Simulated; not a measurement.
**Trial inputs on Fe**

The reference input for the program (plane-wave DFT with PAW):

```yaml
crystal:
  lattice:
    - [1.7000753688, -1.7262356591, 0.0]
    - [1.7000753688, 1.7262356591, 0.0]
    - [0.0, 0.0, 3.7097032485]
  atoms:
    - { symbol: Fe, position: [0.5, 0.5, 0.5], spin: -4.0 }
    - { symbol: Fe, position: [0.0, 0.0, 0.0], spin: 4.0 }
basis:
  ecutwfc: 420
kpoints:
  mp_grid: { grid: [6, 6, 4] }
hamiltonian:
  xc: pbe
scf:
  occupations: { method: gaussian, width: 0.1 }
  lower_state_search: "off"
output:
  forces: true
  stress: true
  eigenvalues: true
  populations: true
magnetization:
  spin_polarized: true
```

Command:

```bash
dft run input.yaml --threads 1 --pin off --max-ram 1331MiB --backend cpu --events-out ev --progress --plain --runs-dir out
```

The run converges in 16 SCF iterations on 39 irreducible k-points: pressure -0.48 GPa, no gap, cell moment 0.00 μB.

These settings were drawn at random to show what each does; none of the numbers is a converged property of the crystal. Each trial's input is given as a difference from the reference's; energies are extrapolated to zero smearing where there is one, and pressure is positive in compression.

Trial 1 (origin moved):

```diff
 crystal:
   atoms:
-    - { symbol: Fe, position: [0.5, 0.5, 0.5], spin: -4.0 }
-    - { symbol: Fe, position: [0.0, 0.0, 0.0], spin: 4.0 }
+    - { symbol: Fe, position: [1.423, 0.599, 1.403], spin: -1.82 }
+    - { symbol: Fe, position: [0.923, 0.099, 0.903], spin: 1.82 }
 basis:
+  ecutrho_ratio: 10
 kpoints:
-  mp_grid: { grid: [6, 6, 4] }
+  mp_grid: { kspacing: 1.2 }
 hamiltonian:
-  xc: pbe
+  xc: pbesol
 scf:
-  occupations: { method: gaussian, width: 0.1 }
+  occupations: { method: tetrahedron_uncorrected }
```

The run converges in 19 SCF iterations on 8 irreducible k-points: pressure 4.72 GPa, no gap, cell moment 0.00 μB. It warns that the printed bands weren't solved further after the SCF.

Trial 2:

```diff
 crystal:
   atoms:
-    - { symbol: Fe, position: [0.5, 0.5, 0.5], spin: -4.0 }
-    - { symbol: Fe, position: [0.0, 0.0, 0.0], spin: 4.0 }
+    - { symbol: Fe, position: [0.5, 0.5, 0.5], spin: -1.82 }
+    - { symbol: Fe, position: [0.0, 0.0, 0.0], spin: 1.82 }
 kpoints:
-  mp_grid: { grid: [6, 6, 4] }
+  mp_grid: { kspacing: 0.46 }
 scf:
-  occupations: { method: gaussian, width: 0.1 }
+  occupations: { method: gaussian, width: "0.02 Ry" }
```

The run converges in 15 SCF iterations on 39 irreducible k-points: energy 2.08 meV per atom below the reference, pressure -0.13 GPa, no gap, cell moment 0.00 μB.

Wall-clock times with 2 atoms in the input: PBEsol single point, 5.5 s; PBE single point (2 runs), 8.4 to 13 s each. They ran on one thread (processor not recorded). Each time covers all that its run computed. The program was a development build.
